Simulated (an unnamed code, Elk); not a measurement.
# Code against code: Li (Im-3m)

```xyz
1
Lattice="-1.7547 1.7547 1.7547 1.7547 -1.7547 1.7547 1.7547 1.7547 -1.7547" Properties=species:S:1:pos:R:3 pbc="T T T"
Li    0.0000    0.0000    0.0000
```

Cell and positions are as listed in the database, not relaxed. Both programs use PBEsol, scalar-relativistic bands, a 12×12×12 mesh for the density and a 20×20×20 mesh for the levels. Elk 11.2.3 with local patches: APW+lo, RKmax 7.5, extra and conduction local orbitals on the fine mesh. The unnamed code: LAPW with a basis error target of 1 meV/atom.

How do the interband spectra along x compare, as means of ε₂ over windows of 3 eV (independent particles; Gaussian lines of σ = 0.15 eV in the unnamed code, Lorentzian lines of half width 0.11 eV in Elk)?

```csv
window (eV),Elk,unnamed code,unnamed code/Elk
3 to 6,0.60,0.64,1.06
6 to 9,0.30,0.30,0.99
9 to 12,0.17,0.17,0.99
12 to 15,0.10,0.10,–
15 to 18,0.03,0.03,–
```

Lorentzian tails move some weight between windows, most of all next to a gap or a strong peak.

And the Drude plasma energy along x?

Elk's sum at the mesh points (smearing 0.11 eV) gives 6.49 eV, the unnamed code's at the mesh points (smearing 0.027 eV) 6.87 eV, and a sum over the unnamed code's slopes with each state quadratic over its cell 6.62 eV. Sums at mesh points hang on mesh and smearing, so their spread is mostly sampling and not basis.

Keep in mind: these sums move with the mesh, by several per cent and more for small sheets.

Wall times: PBEsol band structure in the unnamed code, 7.5 s, on one thread of Arm Neoverse V2. The hosts were shared, and the unnamed code was a development build.
